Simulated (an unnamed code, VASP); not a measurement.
## One calculation of CsBr, two programs

Contents of INCAR:

```
SYSTEM = CsBr
PREC     = Accurate       ! precision mode
ENCUT    = 520            ! plane-wave cutoff, eV
EDIFF    = 1E-6           ! SCF threshold, eV
ISMEAR   = 0              ! smearing method
SIGMA    = 0.05           ! smearing width, eV
LREAL    = .False.        ! projectors in reciprocal space
LASPH    = .True.         ! aspherical terms in the spheres
NELM     = 60             ! most SCF steps
ALGO     = Normal         ! electronic algorithm
ISIF     = 2              ! what is computed and relaxed
LWAVE    = .False.        ! write WAVECAR
LCHARG   = .False.        ! write CHGCAR
GGA      = PE             ! functional
NBANDS   = 15             ! bands
```

File KPOINTS:

```
regular mesh
0
Gamma
  6 6 6
  0 0 0
```

Contents of POSCAR:

```
CsBr
1.0
    4.2860000000      0.0642900000      0.0000000000
    0.0642900000      4.2860000000      0.0000000000
    0.0000000000      0.0000000000      4.2860000000
Cs Br
1 1
Direct
    0.0000000000      0.0000000000      0.0000000000
    0.5000000000      0.5000000000      0.5000000000
```

Input for the unnamed code:

```yaml
crystal:
  lattice:
    - [4.286, 0.06429, 0.0]
    - [0.06429, 4.286, 0.0]
    - [0.0, 0.0, 4.286]
  atoms:
    - { symbol: Cs, position: [0.0, 0.0, 0.0] }
    - { symbol: Br, position: [0.5, 0.5, 0.5] }
basis:
  ecutwfc: 420
kpoints:
  mp_grid: { grid: [6, 6, 6] }
hamiltonian:
  xc: pbe
scf:
  occupations: { method: gaussian, width: 0.05 }
output:
  forces: true
  stress: true
  eigenvalues: true
```

Change from the starting cell: strain +0.0300 x Voigt [0, 0, 0, 0, 0, 1], atoms carried along.

Alike in both runs: task single point; functional PBE; k mesh 6 × 6 × 6; occupations gaussian, width 0.05 eV; no spin polarisation.

|  | VASP | unnamed code |
| --- | --- | --- |
| version | VASP 6.6.1 | unnamed code |
| potentials or method | VASP PAW PBE potentials, release 64 (Cs_sv, Br) | scalar-relativistic, plane waves, PAW |
| plane-wave cutoff (eV) | 520 | 420 |
| valence electrons in the cell | 16 | 16 |

|  | VASP | unnamed code | unnamed code less VASP |
| --- | --- | --- | --- |
| gap on the k mesh at the Fermi level (eV) | 4.51 | 4.52 | +0.010 |
| least direct gap on the mesh (eV) | 4.51 | 4.52 | +0.010 |
| pressure (GPa) | 1.1 | 1.1 | -0.05 |
| largest component of the traceless stress (GPa) | 0.25 | 0.24 | -0.007 |

Caveats: spin-orbit coupling is left out, which moves the levels of the heavy elements.

Cost of the runs:

- unnamed code: 3.6 s of wall time on 1 thread (processor not recorded), started by `dft run input.yaml --threads 1 --pin off --max-ram 1228MiB --backend cpu --events-out ev --progress --plain --runs-dir out`.

Each time is that of a single run on a shared host, so it is rough. A run may also have computed things that aren't shown. The unnamed code was a development build.
